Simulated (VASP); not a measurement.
# Ni (Fm-3m) in VASP: further runs, part 2 of 2

VASP 6.6.1. Earlier steps stand in the parts before.

## Step 4: Single point, PBE (a relaxed cell with its volume scaled by 1.03)

Contents of INCAR:

```
PREC = Accurate ; ENCUT = 520
EDIFF = 1E-7 ; ISMEAR = 0
SIGMA = 0.1 ; LREAL = F
LASPH = T ; NELM = 60
ALGO = Normal ; ISIF = 2
LWAVE = F ; LCHARG = F
GGA = PE ; NBANDS = 11
```

Contents of KPOINTS:

```
Automatic mesh
0
Gamma
  20 20 20
```

Contents of POSCAR:

```
Ni                                      
1.0
   -0.0000000000      1.7730959666      1.7730959666
    1.7730959666      0.0000000000      1.7730959666
    1.7730959666      1.7730959666      0.0000000000
  Ni            
     1
Direct
     0.0000000000000000    0.0000000000000000    0.0000000000000000
```

Potentials or basis: VASP PAW PBE potentials, release 64 (Ni).

Run with:

```sh
> cat potpaw_PBE.64/Ni/POTCAR > POTCAR
> mpirun -np 1 vasp_std > vasp.out
```

OUTCAR:

```text
PREC = Accurate
   ENCUT = 520
   EDIFF = 1E-7
   ISMEAR = 0
   LREAL = F
   LASPH = T
   NELM = 60
   ISIF = 2
   GGA = PE

 ion  position               nearest neighbor table
   1  0.000  0.000  0.000-

  LATTYP: Found a face centered cubic cell.
 ALAT       =     3.5461919332

  Lattice vectors:

 A1 = (   0.0000000000,   1.7730959666,   1.7730959666)
 A2 = (   1.7730959666,   0.0000000000,   1.7730959666)
 A3 = (   1.7730959666,   1.7730959666,   0.0000000000)

Analysis of symmetry for initial positions (statically):
=====================================================================
 Subroutine PRICEL returns:
 Original cell was already a primitive cell.

 Routine SETGRP: Setting up the symmetry group for a
 face centered cubic supercell.

 Subroutine GETGRP returns: Found 48 space group operations
 (whereof 48 operations were pure point group operations)
 out of a pool of 48 trial point group operations.

The static configuration has the point symmetry O_h .

Analysis of symmetry for dynamics (positions and initial velocities):
=====================================================================
[... 160 lines left out ...]
 cond. band min:       8.8359911607   @ k =  -0.4500   0.3000   0.0000
 fundamental gap:      0.0062922169
 Fermi energy:         8.8341734603

 k-point     1 :       0.0000    0.0000    0.0000
  band No.  band energies     occupation
      1       0.1754      2.00000
      2       7.0599      2.00000
      3       7.0599      2.00000
      4       7.0599      2.00000
      5       8.1173      2.00000
      6       8.1173      2.00000
      7      32.4659      0.00000
      8      36.2135      0.00000
      9      36.2135      0.00000
     10      36.2135      0.00000
     11      39.1378      0.00000
[... 309 lines left out ...]
 k-point    24 :      -0.3500    0.0500    0.0000
  band No.  band energies     occupation
      1       4.0997      2.00000
      2       7.0855      2.00000
      3       7.1232      2.00000
      4       7.1422      2.00000
      5       8.5027      2.00000
      6       8.8207      1.15059
      7      18.1083      0.00000
      8      30.4331      0.00000
      9      32.7465      0.00000
     10      34.5525      0.00000
     11      36.5421      0.00000

 [... further k-points ...]
[... 5 lines left out ...]
  --------------------------------------------------------------------------------------
  -------------------------------------------------------------------------------------
  Total       -0.3815362     -0.3815362     -0.3815362     -0.0000000     -0.0000000     -0.0000000
  in kB      -54.8301686    -54.8301686    -54.8301686     -0.0000000     -0.0000000     -0.0000000
  external PRESSURE =     -54.8301686 kB  Pullay stress =       0.0000000 kB

 VOLUME and BASIS-vectors are now :
 -----------------------------------------------------------------------------
  energy-cutoff  :      520.00
  volume of cell :       11.15
      direct lattice vectors                 reciprocal lattice vectors
     0.000000000  1.773095967  1.773095967    -0.281992633  0.281992633  0.281992633
     1.773095967  0.000000000  1.773095967     0.281992633 -0.281992633  0.281992633
     1.773095967  1.773095967  0.000000000     0.281992633  0.281992633 -0.281992633

 POSITION                                       TOTAL-FORCE (eV/Angst)
 -----------------------------------------------------------------------------------
      0.00000      0.00000      0.00000         0.000000     -0.000000      0.000000
 -----------------------------------------------------------------------------------
    total drift:                                0.000000     -0.000000      0.000000

  FREE ENERGIE OF THE ION-ELECTRON SYSTEM (eV)
  ---------------------------------------------------
  free  energy   TOTEN  =        -5.4177774797 eV

  energy  without entropy=       -5.3980842372  energy(sigma->0) =       -5.40793086
```

OSZICAR:

```text
N       E                     dE             d eps       ncg     rms          rms(c)
DAV:   1     0.299365840173E+02    0.29937E+02   -0.49514E+03  5776   0.125E+03
DAV:   2    -0.546491346361E+01   -0.35401E+02   -0.33560E+02  5842   0.173E+02
DAV:   3    -0.645238165060E+01   -0.98747E+00   -0.97792E+00  6337   0.339E+01
DAV:   4    -0.646065669577E+01   -0.82750E-02   -0.82723E-02  6297   0.278E+00
DAV:   5    -0.646083449370E+01   -0.17780E-03   -0.17779E-03  6376   0.384E-01    0.950E+00
DAV:   6    -0.581039965240E+01    0.65043E+00   -0.16180E+01  6759   0.554E+01    0.614E+00
DAV:   7    -0.543527977931E+01    0.37512E+00   -0.30502E+00  6691   0.222E+01    0.159E+00
DAV:   8    -0.541969892585E+01    0.15581E-01   -0.23031E-02  7976   0.147E+00    0.472E-01
DAV:   9    -0.541776439237E+01    0.19345E-02   -0.29005E-03  8415   0.390E-01    0.785E-02
DAV:  10    -0.541777993868E+01   -0.15546E-04   -0.20015E-05  5933   0.515E-02    0.388E-02
DAV:  11    -0.541777746857E+01    0.24701E-05   -0.78156E-07  7847   0.120E-02    0.261E-03
DAV:  12    -0.541777747970E+01   -0.11137E-07   -0.11537E-08  3485   0.836E-04
   1 F= -.54177775E+01 E0= -.54079309E+01  d E =-.196932E-01
```

Run time: 31 s. Hardware: 1 thread of Intel Xeon Platinum 8259CL at 2.50GHz (Skylake/Cascade Lake), shared host; peak memory 0.14 GiB.

Results:

* Free energy: -5.4178 eV
* Pressure: -5.5 GPa
* Band gap on the k mesh: none (metal or under the smearing width)

Levels at points of the mesh, in eV from the Fermi level:
```
           k point  band 2  band 3  band 4  band 5  band 6  band 7  band 8  band 9
(0.00, 0.00, 0.00)   -1.77   -1.77   -1.77   -0.72   -0.72   23.63   27.38   27.38
(0.50, 0.00, 0.00)   -1.82   -1.82   -0.08   -0.01   -0.01    5.91   22.14   24.50
(0.50, 0.50, 0.00)   -3.54   -0.02    0.17    0.17    2.61    9.33   14.80   14.80
```

Caveat: the run has no spin polarisation. Spin polarisation is off, so any magnetic state and its effect on volume and gap are missing.

## Step 5: Single point, PBE (a relaxed cell with its volume scaled by 0.94)

INCAR is that of step 4.

KPOINTS is that of step 4.

Contents of POSCAR:

```
Ni                                      
1.0
   -0.0000000000      1.7198706485      1.7198706485
    1.7198706485      0.0000000000      1.7198706485
    1.7198706485      1.7198706485      0.0000000000
  Ni            
     1
Direct
     0.0000000000000000    0.0000000000000000    0.0000000000000000
```

Potentials or basis: VASP PAW PBE potentials, release 64 (Ni).

Run with:

```sh
> cat potpaw_PBE.64/Ni/POTCAR > POTCAR
> mpirun -np 1 vasp_std > vasp.out
```

OUTCAR:

```text
PREC = Accurate
   ENCUT = 520
   EDIFF = 1E-7
   ISMEAR = 0
   LREAL = F
   LASPH = T
   NELM = 60
   ISIF = 2
   GGA = PE

 ion  position               nearest neighbor table
   1  0.000  0.000  0.000-

  LATTYP: Found a face centered cubic cell.
 ALAT       =     3.4397412970

  Lattice vectors:

 A1 = (   0.0000000000,   1.7198706485,   1.7198706485)
 A2 = (   1.7198706485,   0.0000000000,   1.7198706485)
 A3 = (   1.7198706485,   1.7198706485,   0.0000000000)

Analysis of symmetry for initial positions (statically):
=====================================================================
 Subroutine PRICEL returns:
 Original cell was already a primitive cell.

 Routine SETGRP: Setting up the symmetry group for a
 face centered cubic supercell.

 Subroutine GETGRP returns: Found 48 space group operations
 (whereof 48 operations were pure point group operations)
 out of a pool of 48 trial point group operations.

The static configuration has the point symmetry O_h .

Analysis of symmetry for dynamics (positions and initial velocities):
=====================================================================
 Subroutine PRICEL returns:
 Original cell was already a primitive cell.

 Routine SETGRP: Setting up the symmetry group for a
 face centered cubic supercell.

 Subroutine GETGRP returns: Found 48 space group operations
 (whereof 48 operations were pure point group operations)
 out of a pool of 48 trial point group operations.

The dynamic configuration has the point symmetry O_h .

 Subroutine INISYM returns: Found 48 space group operations
 (whereof 48 operations are pure point group operations),
 and found     1 'primitive' translations

----------------------------------------------------------------------------------------

                                     Primitive cell

  volume of cell :      10.1746

  direct lattice vectors                    reciprocal lattice vectors
     0.000000000  1.719870648  1.719870648    -0.290719538  0.290719538  0.290719538
     1.719870648  0.000000000  1.719870648     0.290719538 -0.290719538  0.290719538
     1.719870648  1.719870648  0.000000000     0.290719538  0.290719538 -0.290719538

  length of vectors
     2.432264397  2.432264397  2.432264397     0.503541010  0.503541010  0.503541010

  position of ions in fractional coordinates (direct lattice)
     0.000000000  0.000000000  0.000000000

  ion indices of the primitive-cell ions
   primitive index   ion index
                 1           1

----------------------------------------------------------------------------------------

 KPOINTS: Automatic mesh

Automatic generation of k-mesh.
 Grid dimensions read from file:
 generate k-points for:   20   20   20

 Generating k-lattice:

  Cartesian coordinates                     Fractional coordinates (reciprocal lattice)
    -0.014535977  0.014535977  0.014535977     0.050000000  0.000000000  0.000000000
     0.014535977 -0.014535977  0.014535977     0.000000000  0.050000000  0.000000000
     0.014535977  0.014535977 -0.014535977     0.000000000  0.000000000  0.050000000

  Length of vectors
     0.025177051  0.025177051  0.025177051

  Shift w.r.t. Gamma in fractional coordinates (k-lattice)
     0.000000000  0.000000000  0.000000000

 Subroutine IBZKPT returns following result:
 ===========================================

 Found    256 irreducible k-points:

 Following reciprocal coordinates:
            Coordinates               Weight
  0.000000  0.000000  0.000000      1.000000
  0.050000  0.000000  0.000000      8.000000
  0.100000  0.000000  0.000000      8.000000
  0.150000  0.000000  0.000000      8.000000
  0.200000  0.000000  0.000000      8.000000
  0.250000  0.000000  0.000000      8.000000
[... 16 lines left out ...]
 -0.400000  0.050000  0.000000     24.000000
 -0.350000  0.050000  0.000000     24.000000
 [... further k-points ...]
   k-points           NKPTS =    256   k-points in BZ     NKDIM =    256   number of bands    NBANDS=     11
   number of dos      NEDOS =    301   number of ions     NIONS =      1
   total plane-waves  NPLWV =   5832
   dimension x,y,z NGX =    18 NGY =   18 NGZ =   18
   dimension x,y,z NGXF=    36 NGYF=   36 NGZF=   36
   ions per type =               1
   NGX,Y,Z   is equivalent  to a cutoff of  12.30, 12.30, 12.30 a.u.
   NGXF,Y,Z  is equivalent  to a cutoff of  24.61, 24.61, 24.61 a.u.
 SYSTEM =  unknown system
   PREC   = accura    normal or accurate (medium, high low for compatibility)
   ISTART =      0    job   : 0-new  1-cont  2-samecut
   ICHARG =      2    charge: 1-file 2-atom 10-const
   ISPIN  =      1    spin polarized calculation?
   LNONCOLLINEAR =      F non collinear calculations
   LSORBIT =      F    spin-orbit coupling
   LASPH  =      T    aspherical Exc in radial PAW
   ENCUT  =  520.0 eV  38.22 Ry    6.18 a.u.   4.52  4.52  4.52*2*pi/ulx,y,z
   NELM   =     60;   NELMIN=  2; NELMDL= -5     # of ELM steps
   EDIFF  = 0.1E-06   stopping-criterion for ELM
   LREAL  =      F    real-space projection
   EDIFFG = 0.1E-05   stopping-criterion for IOM
   NSW    =      0    number of steps for IOM
   IBRION =     -1    ionic relax: 0-MD 1-quasi-New 2-CG
   NFREE  =      0    steps in history (QN), initial steepest desc. (CG)
   ISIF   =      2    stress and relaxation
   ISYM   =      2    0-nonsym 1-usesym 2-fastsym
   POTIM  = 0.5000    time-step for ionic-motion
   TEBEG  =    0.0;   TEEND  =   0.0 temperature during run
   PSTRESS=    0.0 pullay stress
   NELECT =      10.0000    total number of electrons
   NUPDOWN=      -1.0000    fix difference up-down
   EMIN   =  10.00;   EMAX   =-10.00  energy-range for DOS
   EFERMI =   0.00;   METHOD = LEGACY
   ISMEAR =     0;   SIGMA  =   0.10  broadening in eV -4-tet -1-fermi 0-gaus
   EFERMI_NEDOS =   21; number of points for ismear=-14 and -15
   IALGO  =     38    algorithm
   IMIX   =      4    mixing-type and parameters
     AMIX     =   0.40;   BMIX     =  1.00
     AMIX_MAG =   1.60;   BMIX_MAG =  1.00
  volume/ion in A,a.u.               =      10.17        68.66
  Fermi-wavevector in a.u.,A,eV,Ry     =   1.627680  3.075869 36.046492  2.649342
  Thomas-Fermi vector in A             =   2.720435
   LORBIT       =      0    0 simple, 1 ext, 2 COOP (PROOUT), +10 PAW based schemes
   GGA     = PE    functional components
   LHFCALC =     F    Hartree Fock is set to
   AEXX    =    0.0000 exact exchange contribution
   IVDW    =     0    specifies the selected vdW correction
   LEPSILON=     F    determine dielectric tensor
   LRPA    =     F    only Hartree local field effects (RPA)
 non-spin polarized calculation
 Gauss-broadening in eV      SIGMA  =   0.10
  energy-cutoff  :      520.00
  volume of cell :       10.17
 maximum number of plane-waves:       290
   NGX =  9   NGY =  9   NGZ =  9

 number of electron      10.0000000 magnetization

 number of electron       9.9999989 magnetization

 Free energy of the ion-electron system (eV)
  ---------------------------------------------------
  ext. energy  EPLUGINS =         0.00000000
  ---------------------------------------------------
  free energy    TOTEN  =        -5.39619872 eV

  energy without entropy =       -5.37858614  energy(sigma->0) =       -5.38739243

 E-fermi :  10.1712     XC(G=0): -13.6546

 val. band max:       10.1693410122   @ k =  -0.4000   0.3500   0.1000
 cond. band min:      10.1767053862   @ k =  -0.4500   0.3000   0.0000
 fundamental gap:      0.0073643740
 Fermi energy:        10.1711953574

 k-point     1 :       0.0000    0.0000    0.0000
  band No.  band energies     occupation
      1       0.8571      2.00000
      2       8.1378      2.00000
      3       8.1378      2.00000
      4       8.1378      2.00000
      5       9.3516      2.00000
      6       9.3516      2.00000
      7      34.5735      0.00000
      8      39.0297      0.00000
      9      39.0297      0.00000
     10      39.0297      0.00000
     11      42.2888      0.00000

 k-point     2 :       0.0500    0.0000    0.0000
  band No.  band energies     occupation
      1       0.9602      2.00000
      2       8.1075      2.00000
      3       8.1627      2.00000
      4       8.1627      2.00000
      5       9.3405      2.00000
      6       9.3405      2.00000
      7      34.3350      0.00000
      8      37.6214      0.00000
      9      38.8130      0.00000
     10      38.8130      0.00000
     11      42.6130      0.00000
[... 295 lines left out ...]
 k-point    24 :      -0.3500    0.0500    0.0000
  band No.  band energies     occupation
      1       4.9411      2.00000
      2       8.1593      2.00000
      3       8.2061      2.00000
      4       8.2276      2.00000
      5       9.7917      2.00000
      6      10.1531      1.20234
      7      20.1853      0.00000
      8      32.7557      0.00000
      9      35.3898      0.00000
     10      37.6064      0.00000
     11      39.4198      0.00000

 [... further k-points ...]
[... 5 lines left out ...]
  --------------------------------------------------------------------------------------
  -------------------------------------------------------------------------------------
  Total        0.9118548      0.9118548      0.9118548      0.0000000      0.0000000      0.0000000
  in kB      143.5882495    143.5882495    143.5882495      0.0000000      0.0000000      0.0000000
  external PRESSURE =     143.5882495 kB  Pullay stress =       0.0000000 kB

 VOLUME and BASIS-vectors are now :
 -----------------------------------------------------------------------------
  energy-cutoff  :      520.00
  volume of cell :       10.17
      direct lattice vectors                 reciprocal lattice vectors
     0.000000000  1.719870648  1.719870648    -0.290719538  0.290719538  0.290719538
     1.719870648  0.000000000  1.719870648     0.290719538 -0.290719538  0.290719538
     1.719870648  1.719870648  0.000000000     0.290719538  0.290719538 -0.290719538

 POSITION                                       TOTAL-FORCE (eV/Angst)
 -----------------------------------------------------------------------------------
      0.00000      0.00000      0.00000         0.000000      0.000000      0.000000
 -----------------------------------------------------------------------------------
    total drift:                                0.000000     -0.000000     -0.000000

  FREE ENERGIE OF THE ION-ELECTRON SYSTEM (eV)
  ---------------------------------------------------
  free  energy   TOTEN  =        -5.3961987166 eV

  energy  without entropy=       -5.3785861379  energy(sigma->0) =       -5.38739243
```

OSZICAR:

```text
N       E                     dE             d eps       ncg     rms          rms(c)
DAV:   1     0.291971122687E+02    0.29197E+02   -0.50007E+03  5833   0.127E+03
DAV:   2    -0.552143217129E+01   -0.34719E+02   -0.32983E+02  5859   0.175E+02
DAV:   3    -0.642990739235E+01   -0.90848E+00   -0.89690E+00  6355   0.327E+01
DAV:   4    -0.643728150455E+01   -0.73741E-02   -0.73716E-02  6326   0.264E+00
DAV:   5    -0.643743236907E+01   -0.15086E-03   -0.15086E-03  6416   0.361E-01    0.104E+01
DAV:   6    -0.568557297063E+01    0.75186E+00   -0.13711E+01  6858   0.527E+01    0.536E+00
DAV:   7    -0.541672446460E+01    0.26885E+00   -0.21871E+00  6787   0.197E+01    0.197E+00
DAV:   8    -0.539791399965E+01    0.18810E-01   -0.26355E-02  8061   0.159E+00    0.514E-01
DAV:   9    -0.539618420950E+01    0.17298E-02   -0.20719E-03  8329   0.319E-01    0.746E-02
DAV:  10    -0.539620169652E+01   -0.17487E-04   -0.18368E-05  6071   0.495E-02    0.302E-02
DAV:  11    -0.539619850685E+01    0.31897E-05   -0.56345E-07  7776   0.919E-03    0.321E-03
DAV:  12    -0.539619862628E+01   -0.11943E-06   -0.51231E-09  3425   0.761E-04    0.117E-03
DAV:  13    -0.539619871662E+01   -0.90338E-07   -0.15266E-09  3107   0.317E-04
   1 F= -.53961987E+01 E0= -.53873924E+01  d E =-.176126E-01
```

Run time: 27 s. Hardware: 1 thread of Intel Xeon Platinum 8259CL at 2.50GHz (Skylake/Cascade Lake), shared host; peak memory 0.14 GiB.

What came out:

| Quantity | Value |
| --- | --- |
| Free energy | -5.3962 eV |
| Pressure | 14.4 GPa |
| Band gap on the k mesh | none (metal or under the smearing width) |

Caveat: the run has no spin polarisation. Spin polarisation is off, so any magnetic state and its effect on volume and gap are missing.

## Step 6: Summary

| cell | gap on the mesh (eV) | pressure (GPa) |
| --- | --- | --- |
| as given | none | 0.0 |
| a relaxed cell with its volume scaled by 0.97 | none | 6.6 |
| a relaxed cell with its volume scaled by 1.03 | none | -5.5 |
| a relaxed cell with its volume scaled by 0.94 | none | 14.4 |

Alike in all rows: task single point; level PBE; potentials or basis VASP PAW PBE potentials, release 64 (Ni); no spin polarisation; k mesh 20 × 20 × 20; cutoff (eV) 520; smearing gaussian 0.1 eV.

Caveats: the run has no spin polarisation.

Total energies depend on the potentials used, so only differences within one code and one set of settings carry meaning.
